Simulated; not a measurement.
Crystal: Cl.

```xyz
4
Lattice="3.1450 -2.2500 0.0000 3.1450 2.2500 0.0000 0.0000 0.0000 8.2100" Properties=species:S:1:pos:R:3 pbc="T T T"
Cl    3.1450    0.5850    3.2840
Cl    3.1450    1.6650    7.3890
Cl    3.1450   -0.5850    4.9260
Cl    3.1450   -1.6650    0.8210
```

```yaml
Program: an electronic-structure code
Task: relaxation of cell and atoms
Functional: PBEsol
Dispersion: D3(BJ)-ATM
Potentials_or_basis: built-in PAW
Cutoff: "420 eV (not typed: the program's choice for these potentials)"
k_mesh: 7 × 7 × 4
Occupations: fermi-dirac, width 0.05 eV
Spin: no spin polarisation
```

At the start: volume 29.05 Å³/atom.

**Question.** How do energy, volume and symmetry change on relaxing?

**Answer.** It ends after 12 steps and the volume is 24.08 Å³/atom (-17.1 %); space group Cmce (No. 64, to 0.05 Å).

Step by step:
```csv
step,energy change (eV),largest force (eV/Å),volume (Å³)
1,0.0000,0.1765,116.19
2,-0.0995,0.2077,106.00
3,-0.1323,0.0577,101.64
4,-0.1515,0.0248,99.14
5,-0.1661,0.0296,96.06
6,-0.1673,0.0967,96.09
7,-0.1725,0.0037,96.13
8,-0.1728,0.0029,95.79
9,-0.1730,0.0040,95.96
10,-0.1727,0.0040,95.96
11,-0.1727,0.0044,96.33
12,-0.1728,0.0044,96.33
```

Final structure:
```xyz
4
Lattice="3.1972 -1.9082 0.0000 3.1972 1.9082 0.0000 0.0000 0.0000 7.8947" Properties=species:S:1:pos:R:3 pbc="T T T"
Cl    3.1972    0.5026    3.0619
Cl    3.1972    1.4056    7.0093
Cl    3.1972   -0.5026    4.8328
Cl    3.1972   -1.4056    0.8855
```

Caveat: the volume moved by over 15 %; the plane-wave basis is chosen anew once the cell has moved, so the energies of steps on either side of that aren't comparable; the PAW data sets come from PBE, with cores solved anew for the run's functional, which leaves a small shift of forces and pressure.

The run behind this (4 atoms in its input) took 32 s on 2 threads of Intel Xeon Platinum 8259CL (Skylake/Cascade Lake), with a peak memory of 0.48 GiB. The command was `dft run input.yaml --threads 2 --pin off --max-ram 5632MiB --backend cpu --events-out ev --progress --plain --runs-dir out`. The host was shared with other jobs. The program was a development build.
